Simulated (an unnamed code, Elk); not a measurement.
YS by two all-electron programs

```
Y S
1.0
     0.00000    2.74365    2.74365
     2.74365    0.00000    2.74365
     2.74365    2.74365    0.00000
Y S
1 1
Cartesian
  2.7437 2.7437 2.7437
  0.0000 0.0000 0.0000
```

Atom numbers follow the list: Y1, S2.

The cell is COD entry 1539528, as deposited and not checked against the literature; nothing was relaxed.

Spin polarisation is left out, and whether a magnetic state lies lower isn't shown here.

Levels of theory: DFT, PBE, all-electron LAPW, scalar-relativistic (unnamed code); DFT, PBE, all-electron APW+lo, Dirac cores, scalar-relativistic bands (Elk 11.2.3 with local patches).

For LAPW: a Γ-centred 8×8×8 k mesh, Fermi–Dirac smearing of 0.01 eV, basis error target 0.25 meV/atom, no spin polarisation. Elk uses a Γ-centred 9×9×9 k mesh, Fermi–Dirac smearing of 0.0136 eV, R·Kmax = 8 on the mean sphere radius, lmax = 10; local orbitals for empty d or f shells were added to the species files.

Levels are in eV from the Fermi level of each run, named by the unnamed code's filling and matched by band index.

Question: Give the gap or its absence and band levels at some symmetry points as each program finds them.

Answer: Gap: none: with an odd electron count and no spin polarisation the bands can't all be full, a metal in this set-up (spin order or a larger cell could open a gap).
| quantity | unnamed code | Elk | difference |
| --- | --- | --- | --- |
| third level below zero at X (0.500, 0.000, 0.500) | -4.153 | -4.158 | -0.005 |
| highest filled level at X (0.500, 0.000, 0.500) | -2.337 | -2.342 | -0.005 |
| lowest empty level at X (0.500, 0.000, 0.500) | 1.889 | 1.893 | +0.004 |
| third level below zero at K (0.375, 0.375, 0.750) | -5.434 | -5.438 | -0.004 |
| highest filled level at K (0.375, 0.375, 0.750) | -0.593 | -0.595 | -0.002 |
| lowest empty level at K (0.375, 0.375, 0.750) | 2.958 | 2.968 | +0.010 |
| third level below zero at Γ (0.000, 0.000, 0.000) | -0.183 | -0.188 | -0.005 |

Question: How closely do the listed levels (all under 8 eV) agree, and where least?

Answer: On average within 5 meV; the largest difference is 10 meV, for the lowest empty level at K (0.375, 0.375, 0.750). Mesh, smearing or basis can differ between the runs, so the differences give a measure of numerical error and don't rank the programs.

Wall times with 2 atoms in the input: unnamed code, 4.5 s on one thread (processor not recorded). Time covers all that its run computed. Some hosts were shared, so the times are rough. The unnamed code was a development build.
